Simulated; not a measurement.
Space group Pm-3m (No. 221). a = 4.035 Å, b = 4.035 Å, c = 4.035 Å, α = 90.00°, β = 90.00°, γ = 90.00°
| atom | site | symmetry | x | y | z |
| --- | --- | --- | --- | --- | --- |
| Ba | 1a | m-3m | 0.0000 | 0.0000 | 0.0000 |
| Li | 1b | m-3m | 0.5000 | 0.5000 | 0.5000 |
| F | 3c | 4/mm.m | 0.0000 | 0.5000 | 0.5000 |

Equation of state of this BaLiF3 structure (not necessarily the ground state), with shape and atoms relaxed at each volume where symmetry leaves them free. Computed with DFT PBE, scalar-relativistic, plane waves, PAW.

Settings: cutoff 420 eV, Γ-centred mesh 6×6×6 on the computed 5-atom cell, Gaussian smearing of 0.02 eV; no spin polarisation.

| V (Å³/atom) | E − E(largest V) (meV/atom) | P (GPa) | gap on mesh (eV) |
| --- | --- | --- | --- |
| 11.560 | 28.59 | 11.78 | 6.86 |
| 11.954 | 4.39 | 8.05 | 6.82 |
| 12.348 | -11.50 | 4.91 | 6.77 |
| 12.742 | -20.27 | 2.27 | 6.72 |
| 13.136 | -23.03 | 0.04 | 6.67 |
| 13.530 | -20.75 | -1.84 | 6.62 |
| 13.924 | -14.28 | -3.43 | 6.56 |
| 14.450 | 0.00 | -5.17 | 6.49 |

Fit a third-order Birch–Murnaghan equation to E(V).

V0 = 13.15 Å³/atom, B0 = 68 GPa, B0' = 4.6.

Spin-orbit coupling is left out, which matters for the bands of heavy elements.

Symmetry holds off the tilts and polar distortions that many cubic perovskites undergo.

Wall time of the runs with 5 atoms in the input, where recorded: PBE single point (7 runs), 1.8 to 2.2 s each; PBE cell relaxation, 12 s. They ran on one thread of Arm Neoverse V1. The times give a sense of scale, and aren't a controlled comparison. The hosts were shared, so the times are rough. The program was a development build.
